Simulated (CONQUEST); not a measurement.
The system is GaP.

```
Ga P
1.0
     3.84172    0.00000    0.00000
     0.00000    6.33293    0.00000
     0.00000    0.00000    6.65405
Ga P
4 4
Direct
  0.00000 0.00005 0.66667
  0.50000 0.00005 0.16667
  0.00000 0.50005 0.33333
  0.50000 0.50005 0.83333
  0.00000 0.37395 0.66667
  0.50000 0.37395 0.16667
  0.00000 0.87395 0.33333
  0.50000 0.87395 0.83333
```

Measurements of this composition are mostly on another form, of space group No. 216.

```yaml
Program: CONQUEST 1.3
Task: single point
Functional: PBE
Potentials_or_basis: PseudoDojo NC PBE, DZ, grid cutoff 120 Ha
k_mesh: 7 × 4 × 4
Occupations: fermi-dirac, width 0.05 eV
Spin: no spin polarisation
```

On this cell: pressure 5.0 GPa; largest force 0.036 eV/Å; band gap on the k mesh 1.72 eV.

The same run follows on a disturbed copy (atoms moved at random, drawn with an rms of 0.05 Å):

```xyz
8
Lattice="3.8417 0.0000 0.0000 0.0000 6.3329 0.0000 0.0000 0.0000 6.6541" Properties=species:S:1:pos:R:3 pbc="T T T"
Ga    0.0456    0.0457    4.4771
Ga    1.9664    0.0457    1.1501
Ga    1.9113    3.1380    5.5780
Ga    3.8322    3.1380    2.2510
P     1.9080    2.3554    1.1302
P     3.8288    2.3554    4.4572
P     1.9041    5.5350    5.5601
P     3.8250    5.5350    2.2331
```

**Question.** What changes?

**Answer.** The energy moves by +12.6 meV/atom; pressure 5.1 GPa; largest force 1.024 eV/Å; band gap on the k mesh 1.55 eV.

Forces in eV/Å, atoms in the order of the input:
```
Ga  -0.632 -0.753 -0.287
Ga  -0.632 -0.753 -0.287
Ga  -0.045  0.474 -0.139
Ga  -0.045  0.474 -0.139
P    0.050  0.377  0.132
P    0.050  0.377  0.132
P    0.634 -0.105  0.298
P    0.634 -0.105  0.298
```

Stress tensor (GPa, compression positive):
```
 5.16 -0.80  0.80
-0.80  5.71 -0.50
 0.80 -0.50  4.53
```

Caveats: the atomic basis is small; an odd mesh through Γ misses points on the zone boundary, where band edges often lie; the basis of atomic orbitals isn't converged, which shifts pressures, moduli and gaps; the box holds several primitive cells, so bands are folded and the points are those of the box's own zone (some runs).

Time and hardware: of two timed runs behind this (PBE single point), the shorter took 27 s of wall time and the longer 29 s, on one thread of AMD EPYC 9R45 (Zen 5). Launch command: `Conquest`. The hosts were shared, so the times are rough.
